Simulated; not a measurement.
**Competing collinear orders in HfCo (Pm-3m)**

The source of the geometry is a structure as deposited in COD, repeated to hold the magnetic orders; atoms and cell stay fixed.

Functional, mesh and filling: PBE, 8×8×8 k mesh, Fermi–Dirac smearing of 0.05 eV. PAW means the program on its default frozen-core files; AE-PAW is all-electron PAW on datasets made for the crystal. Site moments are integrated in spheres about the atoms, whose radii differ between the methods.

The reference run was typed so:

```yaml
crystal:
  lattice:
    - [3.164, 3.164, 0.0]
    - [3.164, 0.0, 3.164]
    - [3.164, 0.0, -3.164]
  atoms:
    - { symbol: Hf, position: [0.5, 0.25, 0.75] }
    - { symbol: Hf, position: [0.5, 0.75, 0.25] }
    - { symbol: Co, position: [0.0, 0.0, 0.0], spin: 2.0 }
    - { symbol: Co, position: [0.0, 0.5, 0.5], spin: 2.0 }
magnetization:
  spin_polarized: true
kpoints:
  mp_grid: { grid: [8, 8, 8] }
scf:
  occupations: { method: fermi_dirac, width: 0.05 }
  lower_state_search: "off"
hamiltonian:
  xc: pbe
  pseudopotentials: { kind: paw }
output:
  forces: true
  stress: true
  eigenvalues: true
  populations: true
```

Command: `dft run input.yaml --threads 2 --pin off --max-ram 6144MiB --backend cpu --events-out ev --progress --plain --runs-dir out`

The input for «start Co3↑ Co4↓» by PAW differs from it in these lines, output keys apart:

```diff
-    - { symbol: Co, position: [0.0, 0.0, 0.0], spin: 2.0 }
-    - { symbol: Co, position: [0.0, 0.5, 0.5], spin: 2.0 }
+    - { symbol: Co, position: [0.0, 0.0, 0.0], spin: 1.0 }
+    - { symbol: Co, position: [0.0, 0.5, 0.5], spin: -1.0 }
```

Energies count from the run that starts all moments parallel. Patterns list the atoms that start with 0.5 μB or more.

```
               start  ΔF PAW (meV/atom)  ΔF AE-PAW (meV/atom)  largest moment, PAW (μB)  M, PAW (μB/cell)  order at the end, PAW  P, PAW (GPa)
          Co3↑, Co4↑                0.0                   0.0                      1.00              1.70                   kept           0.4
          Co3↑, Co4↓              +13.3                 +14.7                         ?              0.00                   kept          -0.8
no spin polarisation                  ?                     –                      0.00              0.00                      –          -1.8
```

Question: What belongs in the row "Co3↑, Co4↓", column "largest moment, PAW (μB)"?

Answer: 0.69.

Question: What belongs in the row "no spin polarisation", column "ΔF PAW (meV/atom)"?

Answer: +18.7.

The lowest of these ends as follows. Site moments (μB): Hf1 -0.06, Hf2 -0.06, Co3 1.00, Co4 1.00. Cell moment 1.70 μB. Orders of other supercells weren't tried and can lie lower.

The runs typed with the search for lower states off end where their start leads. Spin–orbit coupling is left out although heavy atoms are present. The magnetic state is the one that this cell and start allow. It needn't be the compound's measured order, which may need a larger cell or be absent.

Time and hardware: 5 timed runs behind this (inputs of 4 atoms) needed 3.9 to 60 s of wall time each (median 17 s), on 2 threads of Arm Neoverse V1. The hosts were shared with other jobs. The program was a development build.
